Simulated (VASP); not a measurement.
# Hf2S (P6_3/mmc) in VASP: notebook

The runs below take Hf2S through single point, with PBE.

Program: VASP 6.6.1. These are calculated values, not measurements. Logs are shortened: lines on timing, memory, paths and dates and some standing lists are left out, and cuts for length are marked.

## 1. The crystal as given

Symmetry: P6_3/mmc, No. 194, hexagonal system. The conventional cell has a = 3.374 Å, b = 3.374 Å, c = 11.717 Å, α = 90.00°, β = 90.00°, γ = 120.00°. Hf (site symmetry 3m) has 3 S at 2.62 Å as nearest neighbours. S (site symmetry -6m2) has 6 Hf at 2.62 Å as nearest neighbours.

The cell comes from a database or a generator and needn't be the stable form of this composition.

## 2. Single point, PBE

Input file INCAR:

```
SYSTEM = Hf2S
PREC = Accurate
ENCUT = 340
EDIFF = 1E-6
ISMEAR = 0
SIGMA = 0.05
LREAL = .FALSE.
LASPH = .TRUE.
NELM = 100
ALGO = Normal
ISIF = 2
LWAVE = .FALSE.
LCHARG = .FALSE.
GGA = PE
ADDGRID = .FALSE.
```

Input file KPOINTS:

```
Automatic mesh
0
G
  8 8 2
  0 0 0
```

Input file POSCAR:

```
Hf2S
1.0
    3.3742737662      0.0000000000      0.0000000000
   -1.6871368831      2.9222068008      0.0000000000
    0.0000000000      0.0000000000     11.7174070300
Hf S
4 2
Direct
    0.3333333333      0.6666666667      0.1001883600
    0.6666666667      0.3333333333      0.6001883600
    0.3333333333      0.6666666667      0.3998116400
    0.6666666667      0.3333333333      0.8998116400
    0.0000000000      0.0000000000      0.2500000000
    0.0000000000      0.0000000000      0.7500000000
```

Potentials or basis: VASP PAW PBE potentials, release 64 (Hf_pv, S).

On the command line:

```
> cat potpaw_PBE.64/Hf_pv/POTCAR potpaw_PBE.64/S/POTCAR > POTCAR
> mpirun -np 1 vasp_std > vasp.out
```

OUTCAR:

```text
SYSTEM = Hf2S
   PREC = Accurate
   ENCUT = 340
   EDIFF = 1E-6
   ISMEAR = 0
   LREAL = .FALSE.
   LASPH = .TRUE.
   NELM = 100
   ISIF = 2
   GGA = PE

 Found     20 irreducible k-points:

 Following reciprocal coordinates:
            Coordinates               Weight
  0.000000  0.000000  0.000000      1.000000
  0.125000  0.000000  0.000000      6.000000
  0.250000  0.000000  0.000000      6.000000
  0.375000 -0.000000  0.000000      6.000000
  0.500000  0.000000  0.000000      3.000000
  0.125000  0.125000  0.000000      6.000000
   k-points           NKPTS =     20   k-points in BZ     NKDIM =     20   number of bands    NBANDS=     31
   number of dos      NEDOS =    301   number of ions     NIONS =      6
   total plane-waves  NPLWV =  28000
   dimension x,y,z NGX =    20 NGY =   20 NGZ =   70
   dimension x,y,z NGXF=    40 NGYF=   40 NGZF=  140
   ions per type =               4   2
   NGX,Y,Z   is equivalent  to a cutoff of   9.85,  9.85,  9.93 a.u.
   NGXF,Y,Z  is equivalent  to a cutoff of  19.71, 19.71, 19.86 a.u.
 SYSTEM =  Hf2S
   PREC   = accura    normal or accurate (medium, high low for compatibility)
   ISTART =      0    job   : 0-new  1-cont  2-samecut
   ICHARG =      2    charge: 1-file 2-atom 10-const
   ISPIN  =      1    spin polarized calculation?
   LNONCOLLINEAR =      F non collinear calculations
   LSORBIT =      F    spin-orbit coupling
   LASPH  =      T    aspherical Exc in radial PAW
   ENCUT  =  340.0 eV  24.99 Ry    5.00 a.u.   5.07  5.07 17.62*2*pi/ulx,y,z
   NELM   =    100;   NELMIN=  2; NELMDL= -5     # of ELM steps
   EDIFF  = 0.1E-05   stopping-criterion for ELM
   LREAL  =      F    real-space projection
   EDIFFG = 0.1E-04   stopping-criterion for IOM
   NSW    =      0    number of steps for IOM
   IBRION =     -1    ionic relax: 0-MD 1-quasi-New 2-CG
   NFREE  =      0    steps in history (QN), initial steepest desc. (CG)
   ISIF   =      2    stress and relaxation
   ISYM   =      2    0-nonsym 1-usesym 2-fastsym
   POTIM  = 0.5000    time-step for ionic-motion
   TEBEG  =    0.0;   TEEND  =   0.0 temperature during run
   PSTRESS=    0.0 pullay stress
   NELECT =      52.0000    total number of electrons
   NUPDOWN=      -1.0000    fix difference up-down
   EMIN   =  10.00;   EMAX   =-10.00  energy-range for DOS
   EFERMI =   0.00;   METHOD = LEGACY
   ISMEAR =     0;   SIGMA  =   0.05  broadening in eV -4-tet -1-fermi 0-gaus
   EFERMI_NEDOS =   21; number of points for ismear=-14 and -15
   IALGO  =     38    algorithm
   IMIX   =      4    mixing-type and parameters
     AMIX     =   0.40;   BMIX     =  1.00
     AMIX_MAG =   1.60;   BMIX_MAG =  1.00
  volume/ion in A,a.u.               =      19.26       129.95
  Fermi-wavevector in a.u.,A,eV,Ry     =   1.254590  2.370831 21.415503  1.573995
  Thomas-Fermi vector in A             =   2.388387
   LORBIT       =      0    0 simple, 1 ext, 2 COOP (PROOUT), +10 PAW based schemes
   GGA     = PE    functional components
   LHFCALC =     F    Hartree Fock is set to
   AEXX    =    0.0000 exact exchange contribution
   IVDW    =     0    specifies the selected vdW correction
   LEPSILON=     F    determine dielectric tensor
   LRPA    =     F    only Hartree local field effects (RPA)
 non-spin polarized calculation
 Gauss-broadening in eV      SIGMA  =   0.05
  energy-cutoff  :      340.00
  volume of cell :      115.54
 maximum number of plane-waves:      1663
   NGX = 11   NGY = 11   NGZ = 35

 number of electron      51.9999989 magnetization

 Free energy of the ion-electron system (eV)
  ---------------------------------------------------
  ext. energy  EPLUGINS =         0.00000000
  ---------------------------------------------------
  free energy    TOTEN  =       -54.11820923 eV

  energy without entropy =      -54.11277457  energy(sigma->0) =      -54.11549190

 E-fermi :   6.5234     XC(G=0): -11.3864

 val. band max:        6.4908971440   @ k =   0.3750   0.2500   0.0000
 cond. band min:       6.5340944423   @ k =   0.2500   0.2500   0.0000
 fundamental gap:      0.0431972982
 Fermi energy:         6.5234270579

 k-point     1 :       0.0000    0.0000    0.0000
  band No.  band energies     occupation
      1     -24.8619      2.00000
      2     -24.7463      2.00000
      3     -24.4080      2.00000
      4     -24.3407      2.00000
      5     -24.3407      2.00000
      6     -24.3316      2.00000
[... 23 lines left out ...]
     30       7.2465      0.00000
     31       7.2465      0.00000

 k-point     2 :       0.1250    0.0000    0.0000
  band No.  band energies     occupation
      1     -24.8405      2.00000
      2     -24.7305      2.00000
      3     -24.4751      2.00000
      4     -24.4151      2.00000
      5     -24.3579      2.00000
      6     -24.3486      2.00000
[... 23 lines left out ...]
     30       7.3454      0.00000
     31       7.8052      0.00000

 k-point     3 :       0.2500    0.0000    0.0000
  band No.  band energies     occupation
      1     -24.7928      2.00000
      2     -24.7005      2.00000
      3     -24.6027      2.00000
      4     -24.5545      2.00000
      5     -24.4099      2.00000
      6     -24.3979      2.00000
[... 23 lines left out ...]
     30       8.0613      0.00000
     31       8.2250      0.00000

 k-point     4 :       0.3750   -0.0000    0.0000
  band No.  band energies     occupation
      1     -24.7687      2.00000
      2     -24.7197      2.00000
      3     -24.7054      2.00000
      4     -24.6759      2.00000
      5     -24.4732      2.00000
      6     -24.4360      2.00000
[... 23 lines left out ...]
     30       8.5002      0.00000
     31       9.1273      0.00000

 k-point     5 :       0.5000    0.0000    0.0000
  band No.  band energies     occupation
      1     -24.7748      2.00000
      2     -24.7682      2.00000
      3     -24.7350      2.00000
      4     -24.7132      2.00000
      5     -24.4574      2.00000
      6     -24.4514      2.00000
[... 23 lines left out ...]
     30       8.9121      0.00000
     31       9.7620      0.00000

 k-point     6 :       0.1250    0.1250    0.0000
  band No.  band energies     occupation
      1     -24.8053      2.00000
      2     -24.7068      2.00000
      3     -24.5593      2.00000
      4     -24.5055      2.00000
      5     -24.4250      2.00000
      6     -24.4080      2.00000
[... 23 lines left out ...]
     30       7.8808      0.00000
     31       7.9671      0.00000

 [... further k-points ...]

------------------------ aborting loop because EDIFF is reached ----------------------------------------

  FORCE on cell =-STRESS in cart. coord.  units (eV):
  Direction    XX          YY          ZZ          XY          YZ          ZX
  --------------------------------------------------------------------------------------
  -------------------------------------------------------------------------------------
  Total        0.6678716      0.6678716      1.8747024      0.0000000      0.0000000      0.0000000
  in kB        9.2614876      9.2614876     25.9968146      0.0000000      0.0000000      0.0000000
  external PRESSURE =      14.8399299 kB  Pullay stress =       0.0000000 kB

 VOLUME and BASIS-vectors are now :
 -----------------------------------------------------------------------------
  energy-cutoff  :      340.00
  volume of cell :      115.54
      direct lattice vectors                 reciprocal lattice vectors
     3.374273766  0.000000000  0.000000000     0.296360067  0.171103565  0.000000000
    -1.687136883  2.922206801  0.000000000     0.000000000  0.342207129  0.000000000
     0.000000000  0.000000000 11.717407030     0.000000000  0.000000000  0.085343114

 POSITION                                       TOTAL-FORCE (eV/Angst)
 -----------------------------------------------------------------------------------
     -0.00000      1.94814      1.17395         0.000000     -0.000000      0.085791
      1.68714      0.97407      7.03265        -0.000000      0.000000      0.085791
     -0.00000      1.94814      4.68476         0.000000     -0.000000     -0.085791
      1.68714      0.97407     10.54346        -0.000000      0.000000     -0.085791
      0.00000      0.00000      2.92935         0.000000      0.000000     -0.000000
      0.00000      0.00000      8.78806         0.000000      0.000000      0.000000
 -----------------------------------------------------------------------------------
    total drift:                                0.000000     -0.000000      0.000000

  FREE ENERGIE OF THE ION-ELECTRON SYSTEM (eV)
  ---------------------------------------------------
  free  energy   TOTEN  =       -54.1182092315 eV

  energy  without entropy=      -54.1127745705  energy(sigma->0) =      -54.11549190
```

It took 16 s on 1 thread of Intel Xeon 6975P-C (Granite Rapids), shared host; peak memory 0.18 GiB.

These settings aren't checked as converged: the numbers below hold their error.

Results:

| Property | Result |
| --- | --- |
| Free energy | -54.1182 eV |
| Pressure | 1.5 GPa |
| Largest force | 0.086 eV/Å |
| Band gap on the k mesh | none (metal or under the smearing width) |

## 3. Single point, PBE

INCAR is that of step 2.

KPOINTS is that of step 2.

Input file POSCAR:

```
Hf2S
1.0
    3.3742737662      0.0000000000      0.0000000000
   -1.6871368831      2.9222068008      0.0000000000
    0.0000000000      0.0000000000     11.7174070300
Hf S
4 2
Direct
    0.3555060000      0.6688590000      0.1034750000
    0.6573870000      0.3432080000      0.6028070000
    0.3438500000      0.6704770000      0.3966400000
    0.6662110000      0.3415440000      0.9034230000
   -0.0096370000      0.0119550000      0.2488950000
   -0.0151330000     -0.0048440000      0.7528780000
```

Potentials or basis: VASP PAW PBE potentials, release 64 (Hf_pv, S).

On the command line:

```
> cat potpaw_PBE.64/Hf_pv/POTCAR potpaw_PBE.64/S/POTCAR > POTCAR
> mpirun -np 1 vasp_std > vasp.out
```

Run time: 54 s. Hardware: 1 thread of Intel Xeon 6975P-C (Granite Rapids), shared host; peak memory 0.24 GiB.

These settings aren't checked as converged: the numbers below hold their error.

What came out:

| Item | Value |
| --- | --- |
| Free energy | -54.0322 eV |
| Pressure | 1.7 GPa |
| Largest force | 0.803 eV/Å |
| Band gap on the k mesh | none (metal or under the smearing width) |

## 4. For comparison

An earlier run on the cell as given: functional PBEsol; potentials or basis VASP PAW PBE potentials, release 64 (Hf_pv, S); cutoff 520 eV; k mesh 9 × 9 × 3; occupations fermi-dirac, width 0.05 eV; no spin polarisation.

- Pressure: -3.3 GPa
- Largest force: 0.158 eV/Å
- Band gap on the k mesh: none (metal or under the smearing width)
